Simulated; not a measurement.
Al$_{2}$Ru (Fddd), frozen normal mode

Method: DFT PBEsol, scalar-relativistic, plane waves, PAW. The runs took a 420 eV cutoff, a Γ-centred 10×10×10 mesh and Gaussian smearing (0.03 eV). No spin polarisation. Energies are free energies at this smearing, counted from the undisturbed cell; pressure is positive in compression.

The starting cell (relaxed at this level; it needn't be the usual structure):

```
Al Ru
1.0
     0.00000    3.98765    4.38508
     2.35057    0.00000    4.38508
     2.35057    3.98765    0.00000
Al Ru
4 2
Direct
  0.07895 0.42105 0.07895
  0.42105 0.07895 0.42105
  0.17105 0.82895 0.17105
  0.82895 0.17105 0.82895
  0.75000 0.75000 0.75000
  0.50000 0.50000 0.50000
```

A zone-centre mode of this cell is frozen in: each atom moves by x times its row below, so x is the largest displacement.
```
atom ux uy uz
 Al1  -0.945  0.000   0.328
 Al2  -0.945  0.000  -0.328
 Al3   0.945  0.000  -0.328
 Al4   0.945  0.000   0.328
 Ru5  -0.210  0.000   0.000
 Ru6   0.210  0.000   0.000
```

```
  x (Å)  ΔE (meV/cell)
-0.3000         1165.2
-0.1500          289.2
 0.0000            0.0
 0.0375           18.0
 0.0750           72.1
 0.1125          162.5
 0.1875          452.7
 0.2250          653.1
 0.2625          890.5
```

Predict the pressure (GPa) at each point.

```
  x (Å) pressure (GPa)
-0.3000             6.7
-0.1500             1.7
 0.0000             0.0
 0.0375             0.1
 0.0750             0.4
 0.1125             1.0
 0.1875             2.7
 0.2250             3.8
 0.2625             5.2
```

Cost: 9 of the runs behind this (PBEsol single point; inputs of 6 atoms) took 7.9 to 17 s of wall time each (median 8.2 s), on 1 to 2 threads of Arm Neoverse V2 or Intel Xeon 6975P-C (Granite Rapids). Launch command of the longest: `dft run input.yaml --threads 1 --pin off --max-ram 2560MiB --backend cpu --events-out ev --progress --plain --runs-dir out`. The hosts were shared with other jobs. The program was a development build.
